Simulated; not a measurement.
# CaTi4P6O24 — ¹⁷O NMR of the central transition

Cell: a Materials Project structure (computed, not necessarily an observed phase), atoms as given.

Space group R-3:H (No. 148); a = 8.5618, c = 22.1009 Å, γ = 120.00°.

```
site  Wyckoff  site symmetry       x       y       z
  Ca       3a            -3.  0.0000  0.0000  0.0000
 Ti2       6c             3.  0.0000  0.0000  0.6400
 Ti3       6c             3.  0.0000  0.0000  0.8516
   P      18f              1  0.0457  0.3844  0.4143
 O12      18f              1  0.7900  0.8441  0.4073
 O18      18f              1  0.1542  0.6631  0.5806
 O23      18f              1  0.0033  0.8146  0.1933
 O29      18f              1  0.1556  0.9474  0.6932
```

One atom of each set is listed; the run and its k-mesh use a cell of 35 atoms with edges of 8.87, 8.87, 8.87 Å.

Computed with an electronic-structure code: DFT, PBE, plane waves and PAW, scalar-relativistic, 420 eV cutoff, Γ-centred 3×3×3 k-points, Fermi–Dirac smearing 0.02 eV.

¹⁷O has I = 5/2 and Q = -25.58 mb (Pyykkö 2018); at 21.1 T its Larmor frequency is ν₀ = 121.8 MHz. Only the quadrupole interaction is simulated: positions count from each site's isotropic chemical shift, and J coupling is left out, as are shift anisotropy and dipolar coupling, which fast spinning averages.

**Question.** What does the ¹⁷O spectrum (fast magic-angle spinning) show for each site?

**Answer.** 

```csv
site,first shell,C_Q (MHz),η,P_Q (MHz),δ_QIS (ppm),breadth (kHz)
O12,"1 P at 1.54 Å, 1 Ti at 1.93 Å, angle 149°",-5.92,0.10,5.93,-14.2,3.82
O18,"1 P at 1.55 Å, 1 Ti at 2.05 Å, angle 140°; also 1 Ca at 2.43 Å",-5.92,0.40,6.07,-14.9,4.20
O23,"1 P at 1.55 Å, 1 Ti at 1.88 Å, angle 154°",-5.97,0.06,5.97,-14.4,3.83
O29,"1 P at 1.53 Å, 1 Ti at 1.99 Å, angle 150°",-6.03,0.15,6.06,-14.8,4.04
```

δ_QIS = −(ν_Q²/30ν₀²)[I(I+1) − 3/4](1 + η²/3) × 10⁶ ppm with ν_Q = 3|C_Q|/[2I(2I−1)]; it falls as 1/B₀² in ppm, and the breadth as 1/B₀ in kHz.

At O12, O18, O23 and O29 V_zz points along the shorter of its two bonds, to P (within 7°) in each case.

The run behind this (35 atoms in its input) took 78 s of wall time on one thread of Arm Neoverse V1. Command: `dft run input.yaml --threads 1 --pin off --max-ram 2560MiB --backend cpu --events-out ev --progress --plain --runs-dir out`. The host was shared, so the time is rough. The program was a development build.
